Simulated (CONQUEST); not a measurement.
InAgTe2:

```
CELL_PARAMETERS angstrom
6.46720 0.00000 0.00000
0.00000 6.46720 0.00000
0.00000 0.00000 12.63310
ATOMIC_POSITIONS crystal
Te 0.25000 0.76180 0.37500
Te 0.75000 0.26180 0.87500
Te 0.23820 0.25000 0.62500
Te 0.73820 0.75000 0.12500
Te 0.25000 0.73820 0.87500
Te 0.75000 0.23820 0.37500
Te 0.26180 0.25000 0.12500
Te 0.76180 0.75000 0.62500
In 0.00000 0.50000 0.75000
In 0.50000 0.00000 0.25000
In 0.00000 0.00000 0.50000
In 0.50000 0.50000 0.00000
Ag 0.00000 0.50000 0.25000
Ag 0.50000 0.00000 0.75000
Ag 0.00000 0.00000 0.00000
Ag 0.50000 0.50000 0.50000
```

```yaml
Program: CONQUEST 1.3
Task: single point
Functional: PBE
Potentials_or_basis: PseudoDojo NC PBE, DZP, grid cutoff 120 Ha
k_mesh: 4 × 4 × 2
Occupations: fermi-dirac, width 0.05 eV
Spin: no spin polarisation
```

On this cell: pressure 3.8 GPa; largest force 0.855 eV/Å; band gap on the k mesh 0.48 eV.

The same run follows on a disturbed copy (atoms moved at random, drawn with an rms of 0.05 Å):

```
Te In Ag
1.0
     6.46720    0.00000    0.00000
     0.00000    6.46720    0.00000
     0.00000    0.00000   12.63310
Te In Ag
8 4 4
Direct
  0.25137 0.76342 0.37834
  0.75137 0.26342 0.87834
  0.24435 0.24036 0.62871
  0.74435 0.74035 0.12871
  0.24798 0.73592 0.87908
  0.74798 0.23592 0.37908
  0.26508 0.25355 0.12253
  0.76508 0.75355 0.62253
  0.49793 0.00418 0.24619
  0.99793 0.50418 0.74619
  0.00207 0.99485 0.50161
  0.50207 0.49485 0.00161
  0.49949 0.99778 0.74968
  0.99949 0.49778 0.24968
  0.49372 0.49773 0.50050
  0.99372 0.99773 0.00050
```

What changes?

The energy moves by +9.3 meV/atom; pressure 3.9 GPa; largest force 1.410 eV/Å; band gap on the k mesh 0.47 eV.

Forces in eV/Å, atoms in the order of the input:
```
Te   0.215 -0.896 -0.491
Te   0.215 -0.896 -0.491
Te   0.496  0.336 -0.092
Te   0.496  0.336 -0.092
Te   0.035  0.777 -0.194
Te   0.035  0.777 -0.194
Te  -1.355 -0.301  0.249
Te  -1.355 -0.301  0.249
In   0.239 -0.291  0.340
In   0.239 -0.291  0.340
In   0.168  0.549 -0.192
In   0.168  0.549 -0.192
Ag   0.163 -0.145  0.299
Ag   0.163 -0.145  0.299
Ag   0.052 -0.015  0.080
Ag   0.052 -0.015  0.080
```

Stress tensor (GPa, compression positive):
```
 3.91 -0.40 -0.11
-0.40  3.95 -0.49
-0.11 -0.49  3.73
```

Caveats: the box holds several primitive cells, so bands are folded and the points are those of the box's own zone; spin-orbit coupling is left out, which moves the levels of the heavy elements; the basis of atomic orbitals isn't converged, which shifts pressures, moduli and gaps.

Run times: of two timed runs behind this (PBE single point), the shorter needed 2.5 min of wall time and the longer 2.6 min, on one thread of AMD EPYC 9B45 (Zen 5). Launch command: `OMP_NUM_THREADS=1 Conquest`. The hosts were shared with other jobs, which can slow a run.
